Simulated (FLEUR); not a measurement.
# Zn (P6_3/mmc) in FLEUR: notebook, part 2 of 2

FLEUR MaX-R8.1 (later development tree). The steps go on from the part before.

**3. Equation of state, SCAN, 14.41 Å³/atom (volume scaled by 0.94)**

inp.xml reads:

```xml
<?xml version="1.0" encoding="UTF-8" standalone="no"?>
<fleurInput fleurInputVersion="0.39">
   <comment>
      Zn                                                                                                  
   </comment>
   <calculationSetup>
      <cutoffs Kmax="4.32" Gmax="13.4" GmaxXC="13.4" numbands="0"/>
      <scfLoop itmax="60" minDistance="0.00001" maxIterBroyd="15" imix="Anderson" alpha="0.05" precondParam="0.0" spinf="2.0" sdNocoIR="T"/>
      <coreElectrons ctail="F" frcor="F" kcrel="0" coretail_lmax="0"/>
      <xcFunctional name="LibXC" relativisticCorrections="F">
         <LibXCName exchange="mgga_x_scan" correlation="mgga_c_scan"/>
         <AuxGGA exchange="117" correlation="130"/>
      </xcFunctional>
      <magnetism jspins="1"/>
      <soc l_soc="F" theta="0.0" phi="0.0" spav="F"/>
      <expertModes spex="0" secvar="F"/>
      <geometryOptimization l_f="F" forcealpha="1.0" forcemix="BFGS" epsdisp="0.00001" epsforce="0.00001"/>
      <ldaU l_linMix="F" mixParam="0.05" spinf="1.0"/>
   </calculationSetup>
   <cell>
      <bzIntegration valenceElectrons="40.0" mode="hist" fermiSmearingEnergy="0.00183747">
         <kPointListSelection listName="default-1"/>
         <!-- k-points included here -->
         <xi:include xmlns:xi="http://www.w3.org/2001/XInclude" href="kpts.xml"> </xi:include>
      </bzIntegration>
      <!-- symmetry operations included here -->
      <xi:include xmlns:xi="http://www.w3.org/2001/XInclude" href="sym.xml"> </xi:include>
      <bulkLattice scale="0.9795861087">
         <bravaisMatrix>
            <row-1>    5.0455687526819997     0.0000000000000000     0.0000000000000000</row-1>
            <row-2>   -2.5227843763409998     4.3695907163551642     0.0000000000000000</row-2>
            <row-3>    0.0000000000000000     0.0000000000000000     9.3843799347635990</row-3>
         </bravaisMatrix>
      </bulkLattice>
   </cell>
   <atomSpecies>
      <species name="Zinc (Zn)" element="Zn" atomicNumber="30">
         <mtSphere radius="2.27" gridPoints="773" logIncrement="0.016"/>
         <atomicCutoffs lmax="9" lnonsphr="7"/>
         <electronConfig flipSpins="F">
            <coreConfig>(1s1/2) (2s1/2) (2p1/2) (2p3/2)</coreConfig>
            <valenceConfig>(3s1/2) (3p1/2) (3p3/2) (4s1/2) (3d3/2) (3d5/2)</valenceConfig>
         </electronConfig>
         <energyParameters s="4" p="4" d="3" f="4"/>
         <lo type="SCLO" l="0" n="3" eDeriv="0"/>
         <lo type="SCLO" l="1" n="3" eDeriv="0"/>
         <lo type="SCLO" l="1" n="3" eDeriv="1"/>
         <lo type="HELO" l="2" n="4" eDeriv="0"/>
         <lo type="HELO" l="2" n="4" eDeriv="1"/>
         <lo type="SCLO" l="3" n="4" eDeriv="2"/>
      </species>
   </atomSpecies>
   <atomGroups>
      <atomGroup species="Zinc (Zn)">
         <relPos label="                   1">-1.000/3.000 1.000/3.000 -1.000/4.000</relPos>
         <relPos label="                   2">1.000/3.000 -1.000/3.000 1.000/4.000</relPos>
         <force calculate="T" relaxXYZ="TTT"/>
      </atomGroup>
   </atomGroups>
   <output dos="F" band="F" slice="F">
      <checks vchk="F" cdinf="F"/>
      <bandDOS minEnergy="-.5*Htr" maxEnergy="0.5*Htr" sigma="0.015" storeEVData="T"/>
      <vacuumDOS vacdos="F" integ="F" star="F" nstars="0" locx1="0.0" locy1="0.0" locx2="0.0" locy2="0.0" nstm="0" tworkf="0.0"/>
      <unfoldingBand unfoldBand="F" supercellX="1" supercellY="1" supercellZ="1"/>
      <plotting iplot="0" polar="F">
         <plot TwoD="T" vec1="  1.0  0.0  0.0" vec2="  0.0  1.0  0.0" vec3="  0.0  0.0  1.0" zero="  0.0  0.0  0.0" file="plot"/>
      </plotting>
      <chargeDensitySlicing numkpt="0" minEigenval="0.0" maxEigenval="0.0" nnne="0" pallst="F"/>
      <specialOutput eonly="F"/>
      <moessbauerParams electricFieldGradient="T" isomerShift="T" coreHyperfine="T" valenceHyperfine="T"/>
      <magneticCircularDichroism mcd="F" energyLo="-10.0" energyUp="0.0"/>
   </output>
  <!-- We include the file relax.xml here to enable relaxations (see documentation) -->
  <xi:include xmlns:xi="http://www.w3.org/2001/XInclude" href="relax.xml"> <xi:fallback/> </xi:include>
</fleurInput>
```

Potentials or basis: all-electron, FLAPW.

Run with:

```
$ inpgen -f crystal.txt -profile fastHighL
$ # inp.xml edited to the form shown
$ fleur_MPI
```

It took 49 s on 1 thread of Arm Neoverse V1, shared host; peak memory 0.08 GiB.

It converged, with:

```
Free energy                                           : -97767.8571 eV
Band gap on the k mesh                                : none (metal or under the smearing width)
Valence electrons inside the program's atomic spheres : Zn 18.71 (radii Zn 2.27 bohr)
```

Caveat: the meta-GGA is that of a development version, with a GGA for the radial functions and cores and without core tails.

**4. Equation of state, SCAN, 14.72 Å³/atom (volume scaled by 0.96)**

inp.xml: that of step 3 with these lines changed.

```diff
@@ -27,3 +27,3 @@
       <xi:include xmlns:xi="http://www.w3.org/2001/XInclude" href="sym.xml"> </xi:include>
-      <bulkLattice scale="0.9795861087">
+      <bulkLattice scale="0.9864848297">
          <bravaisMatrix>
```

Run with:

```
$ inpgen -f crystal.txt -profile fastHighL
$ # inp.xml edited to the form shown
$ fleur_MPI
```

Run time: 51 s. Hardware: 1 thread of Arm Neoverse V1, shared host; peak memory 0.09 GiB.

The run converged. Its results:

* Free energy: -97767.8464 eV
* Band gap on the k mesh: none (metal or under the smearing width)
* Valence electrons inside the program's atomic spheres: Zn 18.69 (radii Zn 2.27 bohr)

Caveat: the meta-GGA is that of a development version, with a GGA for the radial functions and cores and without core tails.

**5. Equation of state, SCAN, 15.33 Å³/atom**

inp.xml: that of step 4 with these lines changed.

```diff
@@ -27,3 +27,3 @@
       <xi:include xmlns:xi="http://www.w3.org/2001/XInclude" href="sym.xml"> </xi:include>
-      <bulkLattice scale="0.9864848297">
+      <bulkLattice scale="1.0000000000">
          <bravaisMatrix>
```

Run with:

```
$ inpgen -f crystal.txt -profile fastHighL
$ # inp.xml edited to the form shown
$ fleur_MPI
```

Wall time 53 s (1 thread of Arm Neoverse V1, shared host); peak memory 0.09 GiB.

It converged, with:

- Free energy: -97767.8071 eV
- Band gap on the k mesh: none (metal or under the smearing width)
- Valence electrons inside the program's atomic spheres: Zn 18.66 (radii Zn 2.27 bohr)

Caveat: the meta-GGA is that of a development version, with a GGA for the radial functions and cores and without core tails.

**6. Equation of state, SCAN, 15.94 Å³/atom (volume scaled by 1.04)**

inp.xml: that of step 5 with these lines changed.

```diff
@@ -27,3 +27,3 @@
       <xi:include xmlns:xi="http://www.w3.org/2001/XInclude" href="sym.xml"> </xi:include>
-      <bulkLattice scale="1.0000000000">
+      <bulkLattice scale="1.0131594038">
          <bravaisMatrix>
```

Potentials or basis: all-electron, FLAPW.

Run with:

```
$ inpgen -f crystal.txt -profile fastHighL
$ # inp.xml edited to the form shown
$ fleur_MPI
```

Run time: 58 s. Hardware: 1 thread of Arm Neoverse V1, shared host; peak memory 0.09 GiB.

The run converged. Its results:

- Free energy: -97767.7489 eV
- Band gap on the k mesh: none (metal or under the smearing width)
- Valence electrons inside the program's atomic spheres: Zn 18.63 (radii Zn 2.27 bohr)

Caveat: the meta-GGA is that of a development version, with a GGA for the radial functions and cores and without core tails.

**7. Equation of state, SCAN, 16.25 Å³/atom (volume scaled by 1.06)**

inp.xml: that of step 6 with these lines changed.

```diff
@@ -27,3 +27,3 @@
       <xi:include xmlns:xi="http://www.w3.org/2001/XInclude" href="sym.xml"> </xi:include>
-      <bulkLattice scale="1.0131594038">
+      <bulkLattice scale="1.0196128224">
          <bravaisMatrix>
```

Run with:

```
$ inpgen -f crystal.txt -profile fastHighL
$ # inp.xml edited to the form shown
$ fleur_MPI
```

Run time: 60 s. Hardware: 1 thread of Arm Neoverse V1, shared host; peak memory 0.09 GiB.

It converged, with:

```yaml
Free_energy: -97767.7140 eV
Band_gap_on_the_k_mesh: none (metal or under the smearing width)
Valence_electrons_inside_the_program's_atomic_spheres: Zn 18.62 (radii Zn 2.27 bohr)
```

Caveat: the meta-GGA is that of a development version, with a GGA for the radial functions and cores and without core tails.

**8. Equation of state, SCAN**

Potentials or basis: all-electron, FLAPW.

No new run: the results of the series are fitted here.

Results:

| Property | Result |
| --- | --- |
| Equilibrium volume | 14.12 Å³/atom (rough: see the caveat) |
| Bulk modulus at fixed shape and positions | 97 GPa (rough) |

Energy against volume, from the lowest point:
| volume (Å³/atom) | energy (meV/atom) |
| --- | --- |
| 14.410 | 0.00 |
| 14.716 | 5.31 |
| 15.330 | 24.97 |
| 15.943 | 54.10 |
| 16.249 | 71.54 |

Caveat: the minimum lies near or beyond the end of the volumes run; the meta-GGA is that of a development version, with a GGA for the radial functions and cores and without core tails; the cell was scaled at fixed shape and fractional positions, which overstates the stiffness of a crystal with free parameters, most of all of layers and chains.
